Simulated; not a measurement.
Method: DFT PBE, scalar-relativistic, plane waves, PAW. All cells share a 420 eV cutoff and Γ-centred k meshes spaced at most about 0.3 Å⁻¹ (about 0.25 or finer for metals, 2π included). Spin is collinear in cells that carry moments; the others ran without spin or lost their moments.

Temperature and zero-point effects are left out.

Problem. Order these relaxed structures of Al3FeSi2 by energy, lowest first, with the energy over the lowest of them.
A.
(no moments)
```cif
data_structure
_symmetry_space_group_name_H-M 'I4cm'
_symmetry_Int_Tables_number 108
_cell_length_a 6.0596
_cell_length_b 6.0596
_cell_length_c 9.5413
_cell_angle_alpha 90.000
_cell_angle_beta 90.000
_cell_angle_gamma 90.000
_cell_volume 350.34
loop_
_atom_site_label
_atom_site_type_symbol
_atom_site_symmetry_multiplicity
_atom_site_Wyckoff_symbol
_atom_site_fract_x
_atom_site_fract_y
_atom_site_fract_z
_atom_site_occupancy
Al1 Al 4 a 0.00000 0.00000 0.49783 1
Al2 Al 8 c 0.16125 0.33875 0.14490 1
Fe1 Fe 4 a 0.50000 0.50000 0.25434 1
Si1 Si 8 c 0.35343 0.14657 0.35401 1
```

B.
(parallel moments up to 1.0 μB)
```cif
data_structure
_symmetry_space_group_name_H-M 'P-6m2'
_symmetry_Int_Tables_number 187
_cell_length_a 4.0034
_cell_length_b 4.0034
_cell_length_c 10.1129
_cell_angle_alpha 90.000
_cell_angle_beta 90.000
_cell_angle_gamma 120.000
_cell_volume 140.37
loop_
_atom_site_label
_atom_site_type_symbol
_atom_site_symmetry_multiplicity
_atom_site_Wyckoff_symbol
_atom_site_fract_x
_atom_site_fract_y
_atom_site_fract_z
_atom_site_occupancy
Al1 Al 2 h 0.33333 0.66667 0.75580 1
Al2 Al 1 d 0.33333 0.66667 0.50000 1
Si1 Si 1 c 0.33333 0.66667 0.00000 1
Si2 Si 1 e 0.66667 0.33333 0.00000 1
Fe1 Fe 1 a 0.00000 0.00000 0.00000 1
```

Solution. A (0 meV/atom), B (946 meV/atom). Forms: A I4cm; B P-6m2. Counting Si atoms around Al and Fe (those within 1.25 times the shortest such distance or 1.15 times the sum of covalent radii, 1.27 where that leaves under three; a plus sign parts nearer from farther groups; the shortest distance is added where it exceeds 1.18 times the sum of covalent radii; a slash parts the counts of unlike sites): A has Al 4, Fe 4; B has Al 1/2+6 from 5.1 Å, Fe 6. A holds Si–Si pairs (shortest 2.51 Å); B holds Si–Si nets (shortest 2.31 Å). Origin: A, reached from a Materials Project cell; B, invented. Shaken at random and relaxed again, A came back.

The magnetic state reached may not be the lowest. Cells without such a test can be saddle points. Some candidate types were left out of the draw beforehand, so a known form may be missing.
